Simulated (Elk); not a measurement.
## TlCrSe2 (R3m): Fourier components of the computed spin density

```
CELL_PARAMETERS angstrom
1.66023 0.95853 9.53722
-1.66023 0.95853 9.53722
0.00000 -1.91706 9.53722
ATOMIC_POSITIONS crystal
Cr 0.00390 0.00390 0.00390
Tl 0.83733 0.83733 0.83733
Se 0.61719 0.61719 0.61719
Se 0.72358 0.72358 0.72358
```

The source of the geometry is a structure from the Materials Project; atoms and cell stay fixed.

Settings: PBE, 9×9×9 k mesh, Fermi–Dirac smearing of 0.05 eV. Elk is version 11.2.3 with local patches, all-electron APW+lo. Site moments are integrated in spheres about the atoms. Seed fields start moments on Cr1↑.

Site moments (μB): Cr1 0.42, Tl2 0.01, Se3 -0.03, Se4 -0.03. Cell moment 0.37 μB.

F_M is the Fourier component of the spin density over the cell (no orbital part, no thermal factor), F_c that of the electron density; indices refer to the reciprocal vectors of the cell shown.

```json
{"h k l": "0 0 0", "equivalent reflections": "1", "sin θ/λ (1/Å)": "0.000", "size of F_M (μB/cell)": "0.370", "size of F_c (e/cell)": "173.00"}
{"h k l": "1 1 1", "equivalent reflections": "2", "sin θ/λ (1/Å)": "0.052", "size of F_M (μB/cell)": "0.375", "size of F_c (e/cell)": "20.57"}
{"h k l": "-2 -2 -2", "equivalent reflections": "2", "sin θ/λ (1/Å)": "0.105", "size of F_M (μB/cell)": "0.438", "size of F_c (e/cell)": "71.70"}
{"h k l": "3 3 3", "equivalent reflections": "2", "sin θ/λ (1/Å)": "0.157", "size of F_M (μB/cell)": "0.378", "size of F_c (e/cell)": "110.13"}
{"h k l": "0 0 1", "equivalent reflections": "6", "sin θ/λ (1/Å)": "0.175", "size of F_M (μB/cell)": "0.343", "size of F_c (e/cell)": "110.85"}
{"h k l": "-1 -1 0", "equivalent reflections": "6", "sin θ/λ (1/Å)": "0.177", "size of F_M (μB/cell)": "0.336", "size of F_c (e/cell)": "44.68"}
{"h k l": "1 2 1", "equivalent reflections": "6", "sin θ/λ (1/Å)": "0.187", "size of F_M (μB/cell)": "0.313", "size of F_c (e/cell)": "54.44"}
{"h k l": "-2 -2 -1", "equivalent reflections": "6", "sin θ/λ (1/Å)": "0.195", "size of F_M (μB/cell)": "0.295", "size of F_c (e/cell)": "78.14"}
{"h k l": "4 4 4", "equivalent reflections": "2", "sin θ/λ (1/Å)": "0.210", "size of F_M (μB/cell)": "0.276", "size of F_c (e/cell)": "51.24"}
{"h k l": "-2 -2 -3", "equivalent reflections": "6", "sin θ/λ (1/Å)": "0.213", "size of F_M (μB/cell)": "0.263", "size of F_c (e/cell)": "75.14"}
{"h k l": "-2 -3 -3", "equivalent reflections": "6", "sin θ/λ (1/Å)": "0.223", "size of F_M (μB/cell)": "0.246", "size of F_c (e/cell)": "98.76"}
{"h k l": "-3 -4 -3", "equivalent reflections": "6", "sin θ/λ (1/Å)": "0.247", "size of F_M (μB/cell)": "0.208", "size of F_c (e/cell)": "98.77"}
{"h k l": "-3 -4 -4", "equivalent reflections": "6", "sin θ/λ (1/Å)": "0.259", "size of F_M (μB/cell)": "0.191", "size of F_c (e/cell)": "70.78"}
{"h k l": "5 5 5", "equivalent reflections": "2", "sin θ/λ (1/Å)": "0.262", "size of F_M (μB/cell)": "0.189", "size of F_c (e/cell)": "33.70"}
{"h k l": "-4 -4 -5", "equivalent reflections": "6", "sin θ/λ (1/Å)": "0.286", "size of F_M (μB/cell)": "0.156", "size of F_c (e/cell)": "67.53"}
{"h k l": "4 5 5", "equivalent reflections": "6", "sin θ/λ (1/Å)": "0.300", "size of F_M (μB/cell)": "?", "size of F_c (e/cell)": "56.24"}
{"h k l": "1 -1 0", "equivalent reflections": "6", "sin θ/λ (1/Å)": "0.301", "size of F_M (μB/cell)": "0.197", "size of F_c (e/cell)": "122.02"}
{"h k l": "-1 0 -2", "equivalent reflections": "12", "sin θ/λ (1/Å)": "0.306", "size of F_M (μB/cell)": "0.187", "size of F_c (e/cell)": "21.10"}
{"h k l": "-6 -6 -6", "equivalent reflections": "2", "sin θ/λ (1/Å)": "0.315", "size of F_M (μB/cell)": "0.136", "size of F_c (e/cell)": "118.01"}
{"h k l": "-3 -1 -2", "equivalent reflections": "12", "sin θ/λ (1/Å)": "0.319", "size of F_M (μB/cell)": "0.158", "size of F_c (e/cell)": "54.67"}
{"h k l": "5 6 5", "equivalent reflections": "6", "sin θ/λ (1/Å)": "0.329", "size of F_M (μB/cell)": "0.111", "size of F_c (e/cell)": "40.69"}
{"h k l": "4 3 2", "equivalent reflections": "12", "sin θ/λ (1/Å)": "0.340", "size of F_M (μB/cell)": "0.125", "size of F_c (e/cell)": "87.95"}
{"h k l": "-5 -6 -6", "equivalent reflections": "6", "sin θ/λ (1/Å)": "0.344", "size of F_M (μB/cell)": "0.098", "size of F_c (e/cell)": "85.45"}
{"h k l": "-1 -1 1", "equivalent reflections": "6", "sin θ/λ (1/Å)": "0.348", "size of F_M (μB/cell)": "0.159", "size of F_c (e/cell)": "87.90"}
{"h k l": "0 0 -2", "equivalent reflections": "6", "sin θ/λ (1/Å)": "0.350", "size of F_M (μB/cell)": "0.157", "size of F_c (e/cell)": "38.06"}
{"h k l": "-2 -2 0", "equivalent reflections": "6", "sin θ/λ (1/Å)": "0.355", "size of F_M (μB/cell)": "0.149", "size of F_c (e/cell)": "?"}
{"h k l": "1 1 3", "equivalent reflections": "6", "sin θ/λ (1/Å)": "0.359", "size of F_M (μB/cell)": "0.142", "size of F_c (e/cell)": "62.97"}
{"h k l": "-5 -3 -4", "equivalent reflections": "12", "sin θ/λ (1/Å)": "0.367", "size of F_M (μB/cell)": "0.093", "size of F_c (e/cell)": "41.93"}
{"h k l": "-7 -7 -7", "equivalent reflections": "2", "sin θ/λ (1/Å)": "0.367", "size of F_M (μB/cell)": "0.100", "size of F_c (e/cell)": "11.85"}
{"h k l": "-3 -3 -1", "equivalent reflections": "6", "sin θ/λ (1/Å)": "0.369", "size of F_M (μB/cell)": "0.127", "size of F_c (e/cell)": "60.75"}
{"h k l": "-2 -4 -2", "equivalent reflections": "6", "sin θ/λ (1/Å)": "0.375", "size of F_M (μB/cell)": "0.117", "size of F_c (e/cell)": "81.09"}
{"h k l": "6 7 6", "equivalent reflections": "6", "sin θ/λ (1/Å)": "0.375", "size of F_M (μB/cell)": "0.077", "size of F_c (e/cell)": "85.88"}
{"h k l": "-4 -2 -4", "equivalent reflections": "6", "sin θ/λ (1/Å)": "0.389", "size of F_M (μB/cell)": "0.098", "size of F_c (e/cell)": "82.09"}
{"h k l": "-7 -7 -6", "equivalent reflections": "6", "sin θ/λ (1/Å)": "0.390", "size of F_M (μB/cell)": "0.068", "size of F_c (e/cell)": "35.53"}
{"h k l": "-3 -5 -3", "equivalent reflections": "6", "sin θ/λ (1/Å)": "0.397", "size of F_M (μB/cell)": "?", "size of F_c (e/cell)": "58.67"}
{"h k l": "5 6 4", "equivalent reflections": "12", "sin θ/λ (1/Å)": "0.399", "size of F_M (μB/cell)": "0.065", "size of F_c (e/cell)": "29.74"}
```

**Question.** Give the missing entry: row "-3 -5 -3", column "size of F_M (μB/cell)".

**Answer.** 0.087.

**Question.** Fill in "size of F_M (μB/cell)" for the row "4 5 5".

**Answer.** 0.140.

**Question.** What belongs in the row "-2 -2 0", column "size of F_c (e/cell)"?

**Answer.** 45.61.

Elk makes no search for lower states. Spin–orbit coupling is left out although heavy atoms are present. The magnetic state is the one that this cell and start allow. It needn't be the compound's measured order, which may need a larger cell or be absent.

The Elk run behind this (4 atoms in its input) needed 22 min of wall time on 2 threads of Intel Xeon 6975P-C (Granite Rapids). Command: `OMP_NUM_THREADS=2 elk`. The host was shared with other jobs, which can slow a run.
